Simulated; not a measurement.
Ni3Se2:

```xyz
5
Lattice="3.0151 1.7408 2.4200 -3.0151 1.7408 2.4200 0.0000 -3.4815 2.4200" Properties=species:S:1:pos:R:3 pbc="T T T"
Se    0.0000    0.0000    5.4451
Se    0.0000    0.0000    1.8150
Ni   -1.5075    0.0000    3.6301
Ni    0.7538    1.3056    3.6301
Ni    0.7538   -1.3056    3.6301
```

Program: an electronic-structure code. Alike in all runs: task single point; level PBE; potentials or basis built-in PAW; cell as given; cutoff (eV) 420; smearing fermi-dirac 0.05 eV.

Order these runs on this cell by their pressure, lowest first.
A. spin collinear, ferromagnetic start; fixed moment (μB) 3.0; k mesh 5 × 5 × 5
B. spin collinear, ferrimagnetic start; k mesh 6 × 6 × 6
C. spin collinear, ferromagnetic start; fixed moment (μB) 6.0; k mesh 5 × 5 × 5
D. spin collinear, ferromagnetic start; fixed moment (μB) 1.5; k mesh 5 × 5 × 5
E. spin collinear, ferromagnetic start; fixed moment (μB) 3.8; k mesh 5 × 5 × 5

B (1.7 GPa), D (3.5 GPa), A (7.1 GPa), E (9.8 GPa), C (19.0 GPa).

Caveats: the total moment is fixed, so each spin has its own Fermi level (some runs); the thresholds are loose for stress (some runs); the starting moments weren't kept (some runs).

Time and hardware: 5 timed runs behind this (PBE single point; inputs of 5 atoms) took 9.6 s to 2 min of wall time each (median 15 s), on 2 threads of Arm Neoverse V2. The hosts were shared, so the times are rough. The program was a development build.
